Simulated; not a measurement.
# SiTe2 (P-3m1): reference runs

How does SiTe2 come out in PBEsol? The cell is run as given and disturbed.

Program: an electronic-structure code. These are calculated values, not measurements. Logs are shortened: lines on timing, memory, paths and dates and some standing lists are left out, and cuts for length are marked.

### Step 1. The crystal as given

It takes space group P-3m1 (No. 164, trigonal). The conventional cell has a = 3.800 Å, b = 3.800 Å, c = 7.079 Å, α = 90.00°, β = 90.00°, γ = 120.00°. Te (site symmetry 3m) is surrounded by 3 Si at 2.72 Å. Around Si (site symmetry -3m) lie 6 Te at 2.72 Å.

The cell comes from a database or a generator and needn't be the stable form of this composition.

### Step 2. Single point, PBEsol

File input.yaml:

```yaml
crystal:
  lattice:
    - [3.8004703723, 0.0, 0.0]
    - [-1.9002351861, 3.2913038887, 0.0]
    - [0.0, 0.0, 7.0790864]
  atoms:
    - { symbol: Te, position: [0.6666666667, 0.3333333333, 0.2265916] }
    - { symbol: Te, position: [0.3333333333, 0.6666666667, 0.7734084] }
    - { symbol: Si, position: [0.0, 0.0, 0.0] }
hamiltonian:
  xc: pbesol
  pseudopotentials: { kind: paw }
kpoints:
  mp_grid: { grid: [8, 8, 4] }
scf:
  occupations: { method: fermi_dirac, width: 0.05 }
output:
  forces: true
  stress: true
  eigenvalues: true
  write_density: true
  write_potential: true
  elf: true
  volumetric_format: npy
```

Potentials or basis: built-in PAW.

Run with:

```
$ dft run input.yaml --threads 2 --pin off --max-ram 5632MiB --backend cpu --events-out ev --progress --plain --runs-dir out
```

Log:

```text
Warning: RAYON_NUM_THREADS=2 ignored (pool sized by the plan → 2); use --threads N
Engine: dft, aarch64-unknown-linux-gnu
Pseudopotentials: kind: paw
Pseudopotential: Te, paw, valence charge 16, recommended cutoff 420 eV (normal), Te.paw
Pseudopotential: Si, paw, valence charge 4, recommended cutoff 420 eV (normal), Si.paw
Functional definition: PBEsol
  exchange = pbesol_x
  correlation = pbesol_c
Crystal: 3 atoms, lattice volume = 88.549 Å³
Basis set: ecut = 420 eV, 1739 PW (Γ), exchange–correlation on 54×54×96 points (8 copies of the dense FFT grid, shifted against one another)
Bands: 22, of which v1, the nominal top of the filled ones, is band 18 counted from 1 (17 counted from 0)
Symmetry: 12 space group operations
Space group: P-3m1 (ITA 164), of the structure as read, at distance tolerance 4.5e-5 Å
k-points: 35 of 256
Non-local potential: Te, projectors of the file, l = 0: 2, l = 1: 2, l = 2: 2, l = 3: 2
Non-local potential: Si, projectors of the file, l = 0: 2, l = 1: 2, l = 2: 2
PAW form: soft (Blöchl's): semilocal exchange-correlation on the pseudo side does not see the compensation charge
PAW frozen core: Te, regenerated for the run's functional, and the local potential with it (the file was generated under x = pbe(κ = 0.804, μ = 0.2195149727645171), c = pbe(β = 0.06672455060314922))
PAW frozen core: Si, regenerated for the run's functional, and the local potential with it (the file was generated under x = pbe(κ = 0.804, μ = 0.2195149727645171), c = pbe(β = 0.06672455060314922))
PAW one-centre angular grid: Te, 590 points (default); XC on 64 Gauss nodes
PAW one-centre angular grid: Si, 110 points (default); XC on 64 Gauss nodes
Initial density: superposition of atomic densities (neutral atoms: chi_scale 0, normalization atom), corrected by the library's trained network
Initial wavefunctions: pseudopotential atomic-orbital guess
Functional: x = pbesol(κ = 0.804, μ = 0.12345679012345678), c = pbesol(β = 0.046)
SCF iter   1: F=—  HF=-14424.465621 eV  |F-HF|=—  |Δ(HF+E_count)|=         —  Δρ=2.57e-3  dr2=7.51e-3  ethr=1.77e-3  ⟨swp⟩=6.8  Hψ=3989  notcnv=0
preconditioner: auto → LDOS  [metal: Δε(μ)=0.024 eV  Ē_g=8.426 eV  σ=0.050 eV  W_gap=0.12  n_scr=22 (ndim 8)  ℏωp=15.8 eV  f_vac=0.057  D(μ)=1.42/eV (n_scr^D=2)  β→1.0]
SCF iter   2: F=—  HF=-14424.463303 eV  |F-HF|=—  |Δ(HF+E_count)|=   2.32e-3  Δρ=7.10e-4  dr2=6.82e-4  ethr=2.09e-5  ⟨swp⟩=2.0  Hψ=1469  notcnv=0
SCF iter   3: F=—  HF=-14424.463303 eV  |F-HF|=—  |Δ(HF+E_count)|=   7.20e-7  Δρ=3.79e-4  dr2=3.00e-4  ethr=1.89e-6  ⟨swp⟩=2.0  Hψ=1404  notcnv=0
SCF iter   4: F=—  HF=-14424.463230 eV  |F-HF|=—  |Δ(HF+E_count)|=   7.38e-5  Δρ=1.26e-4  dr2=1.93e-5  ethr=8.32e-7  ⟨swp⟩=2.0  Hψ=1263  notcnv=0
SCF iter   5: F=—  HF=-14424.463218 eV  |F-HF|=—  |Δ(HF+E_count)|=   1.13e-5  Δρ=2.90e-5  dr2=1.51e-6  ethr=5.37e-8  ⟨swp⟩=2.0  Hψ=1403  notcnv=0
SCF iter   6: F=-14424.463218 eV  HF=-14424.463218 eV  |F-HF|=3.31e-8  |Δ(HF+E_count)|=   4.38e-7  Δρ=6.21e-6  dr2=6.23e-8  ethr=2.78e-10  ⟨swp⟩=8.6  Hψ=5696  notcnv=0
SCF 1 converged in 6 iterations: F = -14424.463218 eV  dr2 = 6.23e-8
SCF converged after 6 iterations
Free energy (F): -14424.463218 eV
Harris-Foulkes:  -14424.463218 eV  (|F-HF|=3.31e-8)
Internal energy: -14424.451898 eV  (E = F + TS)
E sigma→0 (E₀):  -14424.457558 eV
Entropy (-TS):   -0.011320 eV (-3.773 meV/atom)
Fermi energy:    7.646308 eV
--- Per-component energies (eV) ---
  E_band       = -539.689269
  E_kinetic    = 402.296735
  E_local      = -2898.860864  (includes V_loc(G=0)·N_el)
  E_nonlocal   = -591.041239
  E_hartree    = 1783.059567
  E_xc         = -301.534652
  E_vxc        = -255.333530  (∫ρ·V_xc dr)
  E_paw        = -9668.049442  (= ΣΔE_a)
  E_vpaw       = -762.882343  (= ΣTr[D̂ρ^β])
  E_aug_tail   = -0.000401  (compensation charges beyond the density's cutoff)
  E_ewald      = -3151.102793
  E_core_change = 0.781191  (= ΣΔE_core)
  E_smearing   = -0.011320  (= −TS)
  E_closure    = -0.000000  (closes the sum)
  Σ components = -14424.463218   (vs F -14424.463218, Δ=0.00e0)
--- Forces (eV/Å), atoms counted from 1 ---
  atom   1  Te     0.00000000     0.00000000     0.07933790
  atom   2  Te    -0.00000000    -0.00000000    -0.07933790
  atom   3  Si    -0.00000000     0.00000000     0.00000000
  max |Σ_I F_I| component: 1.16e-18 eV/Å
--- Stress (GPa, compression-positive) ---
       -2.256230      -0.000000      -0.000000
       -0.000000      -2.256230      -0.000000
       -0.000000      -0.000000      -0.156285
  P = ⅓ Tr σ = -1.5562 GPa (-15.562 kbar)
--- Band table (eV; the first three rows and the last of 35) ---
  k-point 0: bands = ["-28.9305", "-28.9305", "-28.9302", "-28.9302", "-28.8831", "-28.8831", "-28.8804", "-28.8804", "-28.8685", "-28.8669", "-5.7887", "-3.8338", "1.2630", "6.6873", "7.0197", "7.0197", "7.5621", "7.5621", "8.5556", "10.7105", "10.9523", "10.9523"]
  k-point 1: bands = ["-28.9305", "-28.9305", "-28.9301", "-28.9301", "-28.8830", "-28.8830", "-28.8805", "-28.8805", "-28.8684", "-28.8670", "-5.7581", "-3.9226", "1.5672", "5.8288", "7.0104", "7.0104", "7.5880", "7.5880", "9.0507", "10.6159", "10.8870", "10.8870"]
  k-point 2: bands = ["-28.9305", "-28.9305", "-28.9302", "-28.9302", "-28.8829", "-28.8829", "-28.8806", "-28.8806", "-28.8682", "-28.8672", "-5.7254", "-4.0106", "1.9395", "5.1075", "7.0018", "7.0018", "7.6136", "7.6136", "9.3373", "10.5414", "10.8232", "10.8232"]
  k-point 34: bands = ["-28.9276", "-28.9270", "-28.9244", "-28.9241", "-28.8862", "-28.8843", "-28.8839", "-28.8817", "-28.8628", "-28.8627", "-3.1318", "-2.9581", "-0.3780", "2.7346", "3.1285", "3.8175", "6.4389", "6.6780", "8.6448", "10.9172", "11.0217", "12.1114"]
```

rho_z.tsv:

```text
# z_ang	rho[e/angstrom^3]
# format = dft-planar-average/11
# lattice	3.800470372	-0.000000000	0.000000000
# lattice	-1.900235186	3.291303889	0.000000000
# lattice	0.000000000	0.000000000	7.079086400
# sites	3
# site	52	1.900235186	1.097101296	1.604061514
# site	52	0.000000000	2.194202592	5.475024886
# site	14	0.000000000	0.000000000	0.000000000
0.000000	1.948647e-1
0.147481	2.005642e-1
0.294962	2.166718e-1
0.442443	2.397643e-1
0.589924	2.671222e-1
0.737405	2.977667e-1
[... 40 lines left out ...]
6.784124	2.166718e-1
6.931605	2.005642e-1
```

v_z.tsv:

```text
# z_ang	v_es[eV]	v_tot[eV]
# format = dft-planar-average/11
# xc	pbesol
# density_cutoff_ev	1680
# datasets	Te=:simpson_from_first_knot:soft:shift=-1325009	Si=:simpson_from_first_knot:soft:shift=-540422
# lattice	3.800470372	-0.000000000	0.000000000
# lattice	-1.900235186	3.291303889	0.000000000
# lattice	0.000000000	0.000000000	7.079086400
# sites	3
# site	52	1.900235186	1.097101296	1.604061514
# site	52	0.000000000	2.194202592	5.475024886
# site	14	0.000000000	0.000000000	0.000000000
0.000000	-2.533596e-1	-1.065767e1
0.147481	6.387789e-2	-1.033047e1
0.294962	9.178047e-1	-9.449860e0
0.442443	2.066635e0	-8.264574e0
0.589924	2.970470e0	-7.393490e0
0.737405	3.277536e0	-7.267871e0
[... 40 lines left out ...]
6.784124	9.178047e-1	-9.449860e0
6.931605	6.387789e-2	-1.033047e1
```

It took 2.7 s on 2 threads of Arm Neoverse V2, shared host; peak memory 0.37 GiB.

What came out:

```yaml
Free_energy: -14424.4632 eV
Pressure: -1.6 GPa
Largest_force: 0.079 eV/Å
Band_gap_on_the_k_mesh: none (metal or under the smearing width)
```

Forces on the atoms (eV/Å):
```
Te   0.000  0.000  0.079
Te   0.000  0.000 -0.079
Si   0.000  0.000  0.000
```

Levels at points of the mesh, in eV from the Fermi level:
```tsv
k point	band 15	band 16	band 17	band 18	band 19	band 20	band 21	band 22
(0.00, 0.00, 0.00)	-0.63	-0.63	-0.08	-0.08	0.91	3.06	3.31	3.31
(0.00, 0.00, -0.50)	-0.64	-0.64	-0.03	-0.03	1.69	2.90	3.18	3.18
(0.00, -0.50, 0.00)	-3.22	-2.83	-1.74	-0.46	-0.18	2.84	3.92	4.25
(0.00, -0.50, -0.50)	-2.78	-2.65	-1.22	-0.70	-0.62	2.68	3.54	3.93
```

Caveat: this functional lacks dispersion, which binds the layers, so the pressure and a relaxed spacing across them are unreliable; the PAW data sets come from PBE, with cores solved anew for the run's functional, which leaves a small shift of forces and pressure.

### Step 3. Single point, PBEsol (atoms moved at random, drawn with an rms of 0.05 Å)

input.yaml: that of step 2 with these lines changed.

```diff
@@ -6,5 +6,5 @@
   atoms:
-    - { symbol: Te, position: [0.6666666667, 0.3333333333, 0.2265916] }
-    - { symbol: Te, position: [0.3333333333, 0.6666666667, 0.7734084] }
-    - { symbol: Si, position: [0.0, 0.0, 0.0] }
+    - { symbol: Te, position: [0.685669, 0.344605, 0.229541] }
+    - { symbol: Te, position: [0.317373, 0.660139, 0.772352] }
+    - { symbol: Si, position: [0.00317, 0.00467, -0.000447] }
 hamiltonian:
```

Potentials or basis: built-in PAW.

Run with:

```
$ dft run input.yaml --threads 2 --pin off --max-ram 5632MiB --backend cpu --events-out ev --progress --plain --runs-dir out
```

Wall time 14 s (2 threads of Arm Neoverse V2, shared host); peak memory 0.47 GiB.

Results (log left out):

```yaml
Free_energy: -14424.4522 eV
Pressure: -1.9 GPa
Largest_force: 0.198 eV/Å
Band_gap_on_the_k_mesh: none (metal or under the smearing width)
```

Forces on the atoms (eV/Å):
```
Te  -0.151 -0.076 -0.092
Te   0.163  0.112  0.005
Si  -0.012 -0.036  0.087
```

Stress tensor (GPa, compression positive):
```
-2.60 -0.38 -0.86
-0.38 -2.16 -0.51
-0.86 -0.51 -0.92
```

Levels at points of the mesh, in eV from the Fermi level:
| k point | band 15 | band 16 | band 17 | band 18 | band 19 | band 20 | band 21 | band 22 |
| --- | --- | --- | --- | --- | --- | --- | --- | --- |
| (0.00, 0.00, 0.00) | -0.80 | -0.39 | -0.07 | -0.06 | 0.86 | 2.88 | 3.27 | 3.47 |
| (0.00, 0.00, -0.50) | -0.82 | -0.43 | -0.02 | -0.01 | 1.69 | 2.75 | 3.08 | 3.34 |
| (0.00, -0.50, 0.00) | -3.34 | -2.76 | -1.73 | -0.51 | -0.12 | 2.78 | 3.78 | 4.18 |
| (0.00, -0.50, -0.50) | -2.82 | -2.63 | -1.26 | -0.78 | -0.54 | 2.62 | 3.49 | 3.85 |
| (-0.50, 0.00, 0.00) | -3.14 | -2.85 | -1.99 | -0.51 | -0.18 | 2.74 | 4.03 | 4.18 |
| (-0.50, 0.00, -0.50) | -2.80 | -2.58 | -1.31 | -0.78 | -0.68 | 2.54 | 3.55 | 3.74 |
| (-0.50, -0.50, 0.00) | -3.34 | -2.76 | -1.73 | -0.51 | -0.12 | 2.78 | 3.79 | 4.18 |
| (-0.50, -0.50, -0.50) | -2.82 | -2.63 | -1.26 | -0.79 | -0.54 | 2.62 | 3.49 | 3.85 |

Caveat: the PAW data sets come from PBE, with cores solved anew for the run's functional, which leaves a small shift of forces and pressure.
